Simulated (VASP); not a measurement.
The system is LiBr.

```xyz
4
Lattice="4.1399 0.0000 0.0000 -2.0699 3.5852 0.0000 0.0000 0.0000 6.6933" Properties=species:S:1:pos:R:3 pbc="T T T"
Br    0.0000    2.3902    6.6807
Br    2.0699    1.1951    3.3341
Li    0.0000    2.3902    2.5225
Li    2.0699    1.1951    5.8692
```

The cell comes from a database or a generator and needn't be the stable form of this composition.

- Program: VASP 6.6.1
- Task: single point
- Functional: PBE
- Potentials or basis: VASP PAW PBE potentials, release 64 (Br, Li_sv)
- Cutoff: 520 eV
- k mesh: 8 × 8 × 4
- Occupations: fermi-dirac, width 0.05 eV
- Spin: no spin polarisation

On this cell: largest force 0.004 eV/Å; band gap on the k mesh 5.01 eV, direct.

The same run follows on a disturbed copy (atoms moved at random, drawn with an rms of 0.05 Å):

```
Br Li
1.0
     4.13987    0.00000    0.00000
    -2.06994    3.58523    0.00000
     0.00000    0.00000    6.69329
Br Li
2 2
Direct
  0.32791 0.66515 0.99628
  0.66785 0.32484 0.50432
  0.33377 0.66980 0.38018
  0.65407 0.33446 0.87193
```

Question: What does the disturbed cell give?

Answer: The energy moves by +2.7 meV/atom; largest force 0.199 eV/Å; band gap on the k mesh 5.01 eV, direct.

Forces in eV/Å, atoms in the order of the input:
```
Br  -0.058  0.019  0.089
Br  -0.053  0.085 -0.172
Li   0.043 -0.081 -0.062
Li   0.068 -0.022  0.145
```

A k mesh can miss the band edges.

Time and hardware: of two timed runs behind this (PBE single point; inputs of 4 atoms), the shorter took 48 s of wall time and the longer 2.8 min, on one MPI rank of Intel Xeon Platinum 8488C (Sapphire Rapids). Launch command: `mpirun -np 1 vasp_std > vasp.out`. The hosts were shared with other jobs, which can slow a run.
